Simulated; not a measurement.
## ZnCdSe2 (P3m1) under strain

ZnCdSe2 (P3m1) from a database structure, relaxed with r2SCAN. Space group P3m1 (No. 156), trigonal; a = 4.154 Å, c = 6.882 Å in the conventional setting, 25.72 Å³ an atom. Zn is surrounded by 4 Se at 2.45–2.51 Å; Cd is surrounded by 4 Se at 2.61–2.65 Å; Se is surrounded by 3 Zn at 2.51 Å and 1 Cd at 2.65 Å; Se is surrounded by 1 Zn at 2.45 Å and 3 Cd at 2.61 Å.

The axes x, y and z are those of this cell:
```yaml
crystal:
  lattice:
    - [4.15434, 0.00000, 0.00000]
    - [-2.07717, 3.59777, 0.00000]
    - [0.00000, 0.00000, 6.88218]
  atoms:
    - { symbol: Zn, position: [0.00000, 0.00000, 0.00062] }
    - { symbol: Cd, position: [0.66667, 0.33333, 0.49363] }
    - { symbol: Se, position: [0.66667, 0.33333, 0.10916] }
    - { symbol: Se, position: [0.00000, 0.00000, 0.64458] }
```

Unstrained: With PBE the gap is 0.716 eV and direct, at Γ. With r2SCAN the gap is 1.237 eV and direct, at Γ. With HSE06 the gap is 1.724 eV and direct, at Γ. Meshes: PBE 12×12×4, r2SCAN 12×12×4, HSE06 6×6×4. Strains are changes of length per length, and xy shears are angles. After each strain the atoms were relaxed again with r2SCAN within the symmetry that the strain leaves, so tilts or polar shifts that break it weren't tested; points keep the names that they have in the unstrained zone. No spin polarisation and no zero-point or thermal motion.

Changes of the least gap in eV (an overlap counts as a negative gap):
```tsv
strain	volume change (%)	space group	PBE	r2SCAN	HSE06	energy rise, r2SCAN (meV/atom)
xy shear, engineering strain (angle) -3.34 %	0.0	P1	-0.065	-0.068	-0.068	1.7
epitaxial +0.66 % in the xy plane, free normal strain -0.47 %	+0.8	P3m1	+0.008	+0.008	+0.008	0.8
uniaxial -0.98 % along x	-1.0	Cm	-0.009	-0.008	-0.007	0.6
isotropic -5.69 % on every length	-16.1	P3m1	+0.454	+0.484	+0.507	160.6
```

Xy shear, engineering strain (angle) -3.34 %. HSE06: the gap goes from 1.724 to 1.656 eV (-0.068 eV); with r2SCAN the top three valence levels at Γ, grouped 2+1 from the top over 251 meV, become 1+1+1 over 318 meV. Stress change with r2SCAN, compression positive: xx -0.03, yy +0.03, zz -0.01, xy +0.63 GPa.

Epitaxial +0.66 % in the xy plane, free normal strain -0.47 %. HSE06: the gap goes from 1.724 to 1.732 eV (+0.008 eV); with r2SCAN the top three valence levels at Γ, grouped 2+1 from the top over 251 meV, become 2+1 over 194 meV. Stress change with r2SCAN, compression positive: xx -0.64, yy -0.64, zz +0.02 GPa.

Uniaxial -0.98 % along x, other directions held. HSE06: the gap goes from 1.724 to 1.717 eV (-0.007 eV); with r2SCAN the top three valence levels at Γ, grouped 2+1 from the top over 251 meV, become 1+1+1 over 302 meV. Stress change with r2SCAN, compression positive: xx +0.81, yy +0.44, zz +0.38 GPa.

Isotropic -5.69 % on every length. HSE06: the gap goes from 1.724 to 2.231 eV (+0.507 eV); with r2SCAN the top three valence levels at Γ, grouped 2+1 from the top over 251 meV, become 2+1 over 359 meV. Stress change with r2SCAN, compression positive: xx +14.04, yy +14.04, zz +15.75 GPa. For HSE06, dE_g/d ln V = -2.9 eV over this step.

Spin-orbit coupling is left out.

The meshes of the hybrids are coarse, so their gaps aren't converged to the digits shown.

The splittings at Γ are without spin-orbit coupling, which regroups them where it is of like size or larger.

Wall time of the runs with 4 atoms in the input: PBE single point (5 runs), 5.6 to 24 s each; r2SCAN single point (5 runs), 14 to 61 s each; HSE06 single point (5 runs), 91 s to 3.4 min each. They ran on 4 threads of Arm Neoverse V2. Launch command: `dft run input.yaml --threads 4 --pin off --max-ram 4608MiB --backend cpu --events-out ev --progress --plain --runs-dir out`. Each time covers all that its run computed. The hosts were shared with other jobs. The program was a development build.
